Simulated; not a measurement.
Crystal: TaS2.

```xyz
6
Lattice="3.3385 0.0000 0.0000 -1.6693 2.8912 0.0000 0.0000 0.0000 12.5511" Properties=species:S:1:pos:R:3 pbc="T T T"
Ta    0.0000    0.0000    9.4133
Ta    0.0000    0.0000    3.1378
S     0.0000    1.9275    4.6874
S     1.6693    0.9637   10.9630
S     1.6693    0.9637    7.8637
S     0.0000    1.9275    1.5881
```

The cell is a database's computed one.

Program: an electronic-structure code. Alike in all runs: task band structure; potentials or basis built-in PAW; no spin polarisation; cell as given; k mesh 9 × 9 × 3; cutoff (eV) 420; smearing fermi-dirac 0.05 eV.

Order these runs on this cell by their pressure, lowest first.
A. level revPBE
B. level LDA
C. level BLYP

B (-5.5 GPa), A (3.3 GPa), C (6.9 GPa).

Caveats: the PAW data sets come from PBE, with cores solved anew for the run's functional, which leaves a small shift of forces and pressure; this functional lacks dispersion, which binds the layers, so the pressure and a relaxed spacing across them are unreliable (some runs).

Runs at the PBE level aren't shown here.

Wall-clock times with 6 atoms in the input: BLYP band structure, 19 s; LDA band structure, 19 s; revPBE band structure, 27 s. They ran on 2 threads of Intel Xeon at 2.5 GHz (Skylake/Cascade Lake). The times give a sense of scale, and aren't a controlled comparison. The hosts were shared, and the program was a development build.
